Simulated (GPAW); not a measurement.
# TaS2 (P-3m1) in GPAW: a series of runs, part 2 of 2

GPAW 26.7.0.

### 5 Band structure, PBE

Contents of run.py:

```python
from ase import Atoms
from ase.dft.bandgap import bandgap
from ase.io import write
from gpaw import GPAW

atoms = Atoms(['Ta', 'S', 'S'],
              cell=[[3.35, 0.0, 0.0],
                    [-1.675, 2.9011851027, 0.0],
                    [0.0, 0.0, 5.86]],
              scaled_positions=[[0.0, 0.0, 0.0],
                                [0.6666666667, 0.3333333333, 0.75],
                                [0.3333333333, 0.6666666667, 0.25]],
              pbc=True)

calc = GPAW(mode='fd',
            h=0.2,
            xc='PBE',
            kpts={'size': (7, 7, 4), 'gamma': True},
            occupations={'name': 'fermi-dirac', 'width': 0.05},
            nbands=25,
            convergence={'density': 1e-05, 'energy': 1e-05},
            maxiter=150,
            txt='gpaw.txt')
atoms.calc = calc
energy = atoms.get_potential_energy()
forces = atoms.get_forces()
calc.write('gs.gpw')
write('result.traj', atoms)
print(f'Energy: {energy:.6f} eV')
print('Forces (eV/A):')
print(forces.round(4))
print('Fermi level:', round(calc.get_fermi_level(), 4), 'eV')
print(f'Gap: {bandgap(calc)[0]:.4f} eV, direct: {bandgap(calc, direct=True)[0]:.4f} eV')

path = atoms.cell.bandpath('GMKGALHA,LM,KH', npoints=60, eps=1e-4)
bs_calc = calc.fixed_density(kpts=path, symmetry='off', nbands=39,
                             convergence={'bands': 'CBM+6.0', 'eigenstates': 1e-6}, txt='bands.txt')
bs = bs_calc.band_structure()
bs.write('bs.json')
print(f'Gap on the path: {bandgap(bs_calc)[0]:.4f} eV')
```

Potentials or basis: GPAW PAW data sets (gpaw-data 1.2.1), fd.

Started as:

```bash
$ OMP_NUM_THREADS=1 python run.py
```

gpaw.txt:

```text
__  _  _
 | _ |_)|_||  |
 |__||  | ||/\| - 26.7.0

Input parameters:
  mode=FD(),
  convergence={'density': 1e-05, 'energy': 1e-05},
  h=0.2,
  kpts=MonkhorstPack(size=(7, 7, 4), gamma=True),
  maxiter=150,
  nbands=25,
  occupations=Occupations(name='fermi-dirac', width=0.05),
  xc=XC(name='PBE')

Diagonalizing LCAO Hamiltonian
Converting LCAO to fd mode

            S

         S

       Ta

Atoms  # Å, Bohr magnetons
|   | symbol |         x |        y |        z |    initial magnetic moments |
|---|--------|-----------|----------|----------|-----------------------------|
| 0 |     Ta |  0.000000 | 0.000000 | 0.000000 | ( 0.0000,  0.0000,  0.0000) |
| 1 |      S |  1.675000 | 0.967062 | 4.395000 | ( 0.0000,  0.0000,  0.0000) |
| 2 |      S | -0.000000 | 1.934123 | 1.465000 | ( 0.0000,  0.0000,  0.0000) |

Unit cell  # Å
| periodic |         x |        y |        z |  lengths |     angles |
|----------|-----------|----------|----------|----------|------------|
|      yes |  3.350000 | 0.000000 | 0.000000 | 3.350000 |  90.000000 |
|      yes | -1.675000 | 2.901185 | 0.000000 | 3.350000 |  90.000000 |
|      yes |  0.000000 | 0.000000 | 5.860000 | 5.860000 | 120.000000 |

Number of symmetries: 12
Symmetry operations  # r_c * U_cc + t_c -> r_c
|    | kind |            matrix            |
|----|------|------------------------------|
|  0 |  σ   |  1, 1, 0,  0,-1, 0,  0, 0, 1 |
|  1 |  S6  |  1, 1, 0, -1, 0, 0,  0, 0,-1 |
|  2 |  E   |  1, 0, 0,  0, 1, 0,  0, 0, 1 |
|  3 |  C2  |  1, 0, 0, -1,-1, 0,  0, 0,-1 |
|  4 |  C2  |  0, 1, 0,  1, 0, 0,  0, 0,-1 |
|  5 |  C3  |  0, 1, 0, -1,-1, 0,  0, 0, 1 |
|  6 |  S6  |  0,-1, 0,  1, 1, 0,  0, 0,-1 |
|  7 |  σ   |  0,-1, 0, -1, 0, 0,  0, 0, 1 |
|  8 |  σ   | -1, 0, 0,  1, 1, 0,  0, 0, 1 |
|  9 |  i   | -1, 0, 0,  0,-1, 0,  0, 0,-1 |
| 10 |  C3  | -1,-1, 0,  1, 0, 0,  0, 0, 1 |
| 11 |  C2  | -1,-1, 0,  0, 1, 0,  0, 0,-1 |

BZ-sampling:
  Number of BZ points: 196
  Number of IBZ points: 28

  Monkhorst-Pack size: [7, 7, 4]
  Monkhorst-Pack shift: [0.0, 0.0, 0.125]

K-points  # in reciprocal-cell coordinates
|     |                                coordinates |     weight |
|-----|--------------------------------------------|------------|
|   0 | (  0.00000000,   0.00000000,   0.00000000) | 0.00510204 |
|   1 | (  0.00000000,   0.00000000,   0.25000000) | 0.01020408 |
|   2 | (  0.00000000,   0.00000000,   0.50000000) | 0.00510204 |
|   3 | (  0.14285714,   0.00000000,  -0.25000000) | 0.03061224 |
[... 60 lines left out ...]
    core:    10
    charge:  0.0  # [|e|]
    compensation charges:
      type: gauss
      rc: 0.24  # [Å]
      lmax: 2
    cutoffs:
      filter: 1.77  # [Å]
      core: 1.66  # [Å]
    projectors
    | kind |    occ | energy [eV] | rcut [Å] |
    |------|--------|-------------|----------|
    |   3s |  2.000 |     -17.254 |    0.974 |
    |   3p |  4.000 |      -7.008 |    0.979 |
    |    s |        |       9.957 |    0.974 |
    |    p |        |      20.203 |    0.979 |
    |    d |        |       0.000 |    0.900 |

    Using partial waves for S as LCAO basis

Reference energy: -445887.681196  # eV

eigensolver:
  PPCG
  Converge bands: occupied
  niter=2

density mixing:
  MSR1-Mixer
  Pratt-step length: 0.05
  Maximum mixing coefficient: 0.75
  Old densities: 10
  SVD Regularization: 0.005
  Good broyden scale: 1.0
  Trust region scale: 1.0
  Backstep threshold: 4.0
  History deletion threshold: 6.0
  Fourier metric: weight=20.0, sigma=0.015

occupation numbers:
  Fermi-Dirac:
    width: 0.0500  # eV

FastPoissonSolver using
    Stencil: 8*3+1=25 point O(h^6) finite-difference Laplacian
    FFT axes: [np.int64(0), np.int64(1), np.int64(2)]
    FST axes: []

xc functional:
  name: PBE with 2 nearest neighbor stencil
interpolation: tri-quintic # 5. degree polynomial

convergence criteria:
- Maximum integral of absolute [dens]ity change: 1e-05 electrons / valence electron
- Maximum [total energy] change in last 3 cyles: 1e-05 eV / valence electron
- Maximum integral of absolute [eigenst]ate change: 4e-08 eV^2 / valence electron
maximum number of iterations: 150

SCF iterations
|iter     | |      energy | eigst |  dens |
|---------|-|-------------|-------|-------|
|iter:   1| |  -21.331382 | +0.65 |       |
|iter:   2| |  -21.322629 | -0.47 | -1.12 |
|iter:   3| |  -21.025873 | -0.75 | -1.16 |
|iter:   4| |  -20.924470 | -1.56 | -1.49 |
|iter:   5| |  -20.914058 | -2.13 | -1.78 |
|iter:   6| |  -20.914859 | -2.92 | -2.08 |
|iter:   7| |  -20.914905 | -3.84 | -3.09 |
|iter:   8| |  -20.914908c| -4.85 | -3.64 |
|iter:   9| |  -20.914910c| -5.67 | -4.23 |
|iter:  10| |  -20.914910c| -6.56 | -4.81 |
|iter:  11| |  -20.914910c| -7.36 | -5.37c|
|iter:  12| |  -20.914910c| -7.80c| -5.81c|

Converged in 12 steps
Energy contributions relative to reference atoms: (reference = -445887.681196)

Energy contributions:
  Kinetic:          30.710642
  Coulomb:         -31.091038
  Zero:              0.206105
  External:          0.000000
  Xc:              -20.729582
  Entropy:          -0.022074
  Spinorbit:         0.000000
  ----------------------------
  Free energy:     -20.925947
  Extrapolated:    -20.914910

dipole moment: (-6.013887, -10.416358, -21.039629)  # |e|*Ang

Fermi level: 8.079
Eigenvalues  # (at kpt = [0.000, 0.000, 0.000])
| band index |      eig [eV] | occ [0-2] |
|------------|---------------|-----------|
|          0 |       -60.528 |     2.000 |
|        ... |               |           |
|          4 |        -7.100 |     2.000 |
|          5 |        -5.034 |     2.000 |
|          6 |         1.081 |     2.000 |
|          7 |         3.803 |     2.000 |
|          8 |         3.803 |     2.000 |
|          9 |         6.698 |     2.000 |
[... 8 lines left out ...]
|         18 |        13.637 |     0.000 |
|         19 |        16.957 |     0.000 |
|        ... |               |           |
|         24 |        21.917 |     0.000 |

No gap
No difference between direct/indirect transitions

Forces  # eV/Ang
|        x |       y |        z |
|----------|---------|----------|
| -0.00000 | 0.00000 |  0.00000 |  # Ta   0
|  0.00000 | 0.00000 | -1.24819 |  # S    1
|  0.00000 | 0.00000 |  1.24819 |  # S    2

# Writing to gs.gpw (mode='')
```

stdout:

```text
Energy: -20.914910 eV
Forces (eV/A):
[[-0.      0.      0.    ]
 [ 0.      0.     -1.2482]
 [ 0.      0.      1.2482]]
Fermi level: 8.0789 eV
Gap: 0.0000 eV, direct: 0.0000 eV
Gap on the path: 0.0000 eV
```

bands.txt:

```text
Diagonalizing LCAO Hamiltonian
Converting LCAO to fd mode
convergence criteria:
- Maximum integral of absolute [eigenst]ate change: 1e-06 eV^2 / valence electron
maximum number of iterations: 150

SCF iterations
|iter     | |      energy | eigst |  dens |
|---------|-|-------------|-------|-------|
|iter:   1| |             | +1.23 |       |
[... 70 lines left out ...]
         [0.5       , 0.        , 0.25      ],
         [0.5       , 0.        , 0.125     ],
         [0.5       , 0.        , 0.        ],
         [0.33333333, 0.33333333, 0.        ],
         [0.33333333, 0.33333333, 0.125     ],
         [0.33333333, 0.33333333, 0.25      ],
         [0.33333333, 0.33333333, 0.375     ],
         [0.33333333, 0.33333333, 0.5       ]])),
  maxiter=150,
  nbands=39,
  occupations=Occupations(name='fermi-dirac', width=0.05),
  symmetry=Symmetry(point_group=False, time_reversal=False),
  xc=XC(name='PBE')
```

Results:

| Item | Value |
| --- | --- |
| Free energy | -20.9259 eV |
| Largest force | 1.248 eV/Å |
| Band gap along the path | none (metal or under the smearing width) |

Forces in eV/Å, atoms in the order of the input:
```
Ta   0.000  0.000  0.000
S    0.000  0.000 -1.248
S    0.000  0.000  1.248
```

Levels at the corners of the path, in eV from the Fermi level:
| point | band 10 | band 11 | band 12 | band 13 | band 14 | band 15 |
| --- | --- | --- | --- | --- | --- | --- |
| Γ | -1.38 | -0.83 | -0.83 | 0.00 | 0.00 | 0.25 |
| M | -4.12 | -3.49 | -2.30 | -0.82 | 2.42 | 2.97 |
| K | -3.83 | -3.83 | -3.22 | 1.14 | 2.10 | 2.10 |
| Γ | -1.38 | -0.83 | -0.83 | 0.00 | 0.00 | 0.25 |
| A | -3.60 | -0.97 | -0.97 | -0.02 | -0.02 | 1.22 |
| L | -4.25 | -2.28 | -2.02 | -1.26 | 2.41 | 2.96 |
| H | -3.81 | -3.57 | -3.57 | 1.22 | 1.43 | 1.43 |
| A | -3.60 | -0.97 | -0.97 | -0.02 | -0.02 | 1.22 |
| L | -4.25 | -2.28 | -2.02 | -1.26 | 2.41 | 2.96 |
| M | -4.12 | -3.49 | -2.30 | -0.82 | 2.42 | 2.97 |
| K | -3.83 | -3.83 | -3.22 | 1.14 | 2.10 | 2.10 |
| H | -3.81 | -3.57 | -3.57 | 1.22 | 1.43 | 1.43 |

Caveat: the real-space grid adds noise to forces; spin-orbit coupling is left out, which moves the levels of the heavy elements.

### 6 Overview

| task | level | potentials or basis | spin | cutoff (eV) | data set | band path | band points | spin axis theta (degrees) | spin axis phi (degrees) | grid spacing | largest force (eV/Å) |
| --- | --- | --- | --- | --- | --- | --- | --- | --- | --- | --- | --- |
| equation of state | PBE | JTH PAW 2.0, PBE, pw | off | 600 | S jth, Ta jth | - | - | - | - | - | - |
| equation of state | PBE | PAW data sets generated in the run's folder for this functional, pw | off | 600 | - | - | - | - | - | - | - |
| band structure | vdW-DF | GPAW PAW data sets (gpaw-data 1.2.1), pw | SOC, no magnetisation | 600 | - | GMKGALHA,LM,KH | 60 | 0 | 0 | - | 1.71 |
| band structure | PBE | GPAW PAW data sets (gpaw-data 1.2.1), fd | off | - | - | GMKGALHA,LM,KH | 60 | - | - | 0.2 Å | 1.25 |

Alike in all rows: cell as given; k mesh 7 × 7 × 4; smearing fermi-dirac 0.05 eV.

Caveats: the program truncates these outside data sets (some runs); spin-orbit coupling was added after a scalar SCF, so levels and gaps hold it while energy, forces, pressure and moments don't (some runs); this program's spin-orbit splittings come out too wide for heavy elements (some runs); the PAW data sets were made with another functional, which shifts forces and pressure a little (some runs).

Absolute energies hang on the potentials; compare differences alone.
